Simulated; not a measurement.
**Ge: the effect of functional**

Ge:

```
Ge
1.0
     3.99759    0.00000    0.00000
    -1.99879    3.46201    0.00000
     0.00000    0.00000    6.59938
Ge
4
Direct
  0.33333 0.66667 0.93710
  0.66667 0.33333 0.43710
  0.33333 0.66667 0.56290
  0.66667 0.33333 0.06290
```

This isn't the form of Ge at room conditions, which is diamond.

Alike in all runs:

| Quantity | Value |
| --- | --- |
| Program | unnamed code |
| Task | band structure |
| Potentials or basis | all-electron LAPW, scalar-relativistic |
| Cutoff | 291 eV (chosen from the basis error) |
| Basis error allowed | 0.002 eV/atom |
| k mesh | 8 × 8 × 4 |
| Occupations | fermi-dirac, width 0.05 eV |
| Spin | no spin polarisation |

```tsv
functional	pressure (GPa)
LDA	?
PBEsol	0.0
r2SCAN	0.0
```

Task: What does the run with functional LDA give?

Result: Pressure -1.9 GPa.

Runs at the PBE level aren't shown here.

Wall-clock times with 4 atoms in the input: LDA band structure, 24 s; PBEsol band structure, 25 s; r2SCAN band structure, 26 s. They ran on 2 threads of Arm Neoverse V2. Each time covers all that its run computed. The hosts were shared, and the program was a development build.
